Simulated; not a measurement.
Theory: DFT PBE, scalar-relativistic, plane waves, PAW. Settings: cutoff 420 eV, Γ-centred meshes spaced at most about 0.3 Å⁻¹, and about 0.25 Å⁻¹ or finer for metals (2π included), Gaussian smearing. No spin polarisation.

These are static total energies at zero pressure.

Problem. Which of these relaxed structures of Rb2PbO2 is the lowest in energy?
A.

```xyz
5
Lattice="3.8149 0.0000 0.0000 -1.9075 3.3038 0.0000 0.0000 0.0000 11.8649" Properties=species:S:1:pos:R:3 pbc="T T T"
Rb    1.9075    1.1013    2.9131
Rb    1.9075    1.1013    8.9518
Pb    0.0000    0.0000    5.9324
O     0.0000    2.2026    4.4128
O     0.0000    2.2026    7.4520
```

B.

```xyz
20
Lattice="7.6933 0.0000 0.0000 3.8436 6.9919 0.0000 3.5537 0.9421 9.9823" Properties=species:S:1:pos:R:3 pbc="T T T"
Rb    0.9502    0.6357    1.7529
Rb   14.1404    7.2983    8.2294
Rb    8.4764    5.5803    4.9281
Rb    6.6142    2.3536    5.0542
Rb    2.9517    4.0999    1.4225
Rb   12.1389    3.8341    8.5598
Rb    6.6876    3.9931    1.6929
Rb    8.4030    3.9409    8.2894
Pb    4.8423    0.5373    1.2336
Pb   10.2483    7.3967    8.7487
Pb   12.2144    5.4119    5.2672
Pb    2.8762    2.5221    4.7151
O     6.4266    1.5148    0.1747
O     8.6640    6.4191    9.8076
O     3.0974    1.3529    0.0592
O    11.9932    6.5811    9.9231
O     6.2021    4.7622    6.4458
O     8.8885    3.1718    3.5365
O    10.5578    4.1873    6.2405
O     4.5328    3.7467    3.7418
```

C.

```xyz
10
Lattice="3.8761 0.0000 0.0000 -1.9381 3.3568 0.0000 0.0000 0.0000 23.2331" Properties=species:S:1:pos:R:3 pbc="T T T"
Rb    0.0000    2.2379    2.9231
Rb    1.9381    1.1189   14.5396
Rb    0.0000    2.2379    8.6935
Rb    1.9381    1.1189   20.3100
Pb    0.0000    0.0000    0.0000
Pb    0.0000    0.0000   11.6165
O     0.0000    2.2379   13.0408
O     1.9381    1.1189    1.4243
O     0.0000    2.2379   21.8088
O     1.9381    1.1189   10.1922
```

Solution. B. The next of these, C, lies 0.31 eV/atom higher. Forms: B P-1; C P6_3/mmc; A P-6m2. Counting O atoms around Pb and Rb (those within 1.25 times the shortest such distance or 1.15 times the sum of covalent radii; the shortest distance is added where it is long for a bond; a slash parts the counts of unlike sites): B has Rb 3/4/5, Pb 3; C has Rb 3, Pb 6 from 2.7 Å; A has Rb 3, Pb 6 from 2.7 Å. Origin: A and C, invented; B, reached from a Materials Project cell.

These runs have no spin–orbit coupling, which can matter for Pb. Cells relaxed within their symmetry can be saddle points. Some types were kept out of the candidates beforehand, so the set may lack a known form.
